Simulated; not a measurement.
## ScAs (rocksalt structure), explained

**What was measured.** A cell as deposited of cubic ScAs (space group Fm-3m), temperature not stated, from the Crystallography Open Database (1977), has a = 5.464 Å and 20.39 Å³/atom.

Computed with an electronic-structure code (plane waves, PAW, 500 eV cutoff): r²SCAN, scalar-relativistic, no spin polarisation, 10×10×10 k-mesh, Gaussian smearing of 0.05 eV; PAW files: the program's generated set soft_2.

The start was a prototype's sites filled with these elements; the Crystallography Open Database holds the compound in this structure.

The relaxed structure (symmetry read at 0.01 Å). The structure is cubic, space group Fm-3m (No. 225). The conventional cell has a = 5.476 Å, b = 5.476 Å, c = 5.476 Å, α = 90.00°, β = 90.00°, γ = 90.00°. Sc (site symmetry m-3m) has 6 As at 2.74 Å as nearest neighbours. As (site symmetry m-3m) is surrounded by 6 Sc at 2.74 Å. (Neighbours are counted to 15 % beyond the shortest distance.)

Results at this level of theory:

* Volume: 20.52 Å³/atom
* Band gap: zero (metallic)
* Density of states at the Fermi level: 0.10 states/(eV·atom) (so small a value isn't resolved on this mesh)
* Bader charges: Sc 1.68; As -1.68 e
* Bulk modulus (Birch–Murnaghan): 91 GPa
* Pressure derivative B0′: 3.5

Formal charges Sc³⁺, As³⁻ balance and leave closed shells on every ion, yet the run finds no gap: the anions' valence bands overlap the cations' empty bands by 1.2 eV on the mesh. A better functional would shrink the overlap, but with one this large it would likely leave a semimetal or metal.

Bader charges against formal ones: Sc +1.68 (+3), As −1.68 (−3). The cations give up 56 % of the formal charge; Bader charges stay under formal ones because the anions' density reaches into the cations' basins, the more so the higher the formal charge and the softer the anion.

Problem. How stiff is it, in energy terms?

Solution. B0·V0 = 90.9 GPa × 20.52 Å³ = 11.64 eV/atom sets the scale: near the minimum ΔE ≈ ½ B0 V0 x², with x = V/V0 − 1, and a pressure of 0.9 GPa squeezes the volume by about 1 %. At the ends of the curve: x = −4.0 % predicts 9.3 meV/atom and the run gives 9.9; x = +7.0 % predicts 28.5 meV/atom and the run gives 25.7. Compression costs more and expansion less than the parabola says, since the crystal stiffens as it shrinks; B0′ measures that.

**Comparison.** The computed cell (5.476 Å, 20.52 Å³/atom) differs from the database's by +0.7 % in volume, about +0.2 % in length. The static lattice lacks zero-point motion and thermal expansion, roughly 0.7 to 1.7 % in volume at 300 K (room temperature assumed) by Grüneisen's rule, γ·3k_BT/(B0·V0) with γ of 1 to 2.5, so this level's own overestimate is larger than the figure, nearer 1.3 to 2.3 %.

Run times: 6 of the runs behind this (r2SCAN single point; inputs of 2 atoms) took 4.5 to 19 s of wall time each (median 5.1 s), on 2 threads (processor not recorded). The program was a development build.
